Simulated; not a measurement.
The system is TePtSe.

```xyz
3
Lattice="3.9077 0.0000 0.0000 -1.9538 3.3841 0.0000 0.0000 0.0000 5.3424" Properties=species:S:1:pos:R:3 pbc="T T T"
Pt    0.0000    2.2561    5.3023
Te    0.0000    0.0000    1.3496
Se    1.9538    1.1280    4.0330
```

The cell comes from a database or a generator and needn't be the stable form of this composition.

```yaml
Program: an electronic-structure code
Task: relaxation of cell and atoms
Functional: PBEsol
Potentials_or_basis: built-in PAW
Cutoff: "420 eV (not typed: the program's choice for these potentials)"
k_mesh: 8 × 8 × 5
Occupations: fermi-dirac, width 0.05 eV
Spin: no spin polarisation
```

At the start: volume 23.55 Å³/atom.

Question: How do energy, volume and symmetry change on relaxing?

Answer: It ends after 7 steps and the volume is 21.83 Å³/atom (-7.3 %); space group P3m1 (No. 156, to 0.05 Å).

The path:
```csv
step,energy change (eV),largest force (eV/Å),volume (Å³)
1,0.0000,0.1067,70.65
2,-0.0307,0.0733,64.85
3,-0.0523,0.0623,65.95
4,-0.0574,0.0457,65.26
5,-0.0576,0.0164,65.53
6,-0.0576,0.0098,65.48
7,-0.0565,0.0096,65.48
```

Final structure:
```cif
data_structure
_symmetry_space_group_name_H-M 'P 1'
_symmetry_Int_Tables_number 1
_cell_length_a 3.9121
_cell_length_b 3.9121
_cell_length_c 4.9402
_cell_angle_alpha 90.000
_cell_angle_beta 90.000
_cell_angle_gamma 120.000
_cell_volume 65.48
loop_
_atom_site_label
_atom_site_type_symbol
_atom_site_fract_x
_atom_site_fract_y
_atom_site_fract_z
_atom_site_occupancy
Pt1 Pt 0.33333 0.66667 0.99068 1
Te1 Te 0.00000 0.00000 0.26966 1
Se1 Se 0.66667 0.33333 0.73966 1
```

Caveat: the plane-wave basis is chosen anew once the cell has moved, so the energies of steps on either side of that aren't comparable; the PAW data sets come from PBE, with cores solved anew for the run's functional, which leaves a small shift of forces and pressure.

Timing: the PBEsol cell relaxation behind this (3 atoms in its input) needed 72 s on 2 threads of Intel Xeon at 2.5 GHz (Skylake/Cascade Lake), with a peak memory of 0.43 GiB. Command: `dft run input.yaml --threads 2 --pin off --max-ram 5632MiB --backend cpu --events-out ev --progress --plain --runs-dir out`. The host was shared, and the program was a development build.
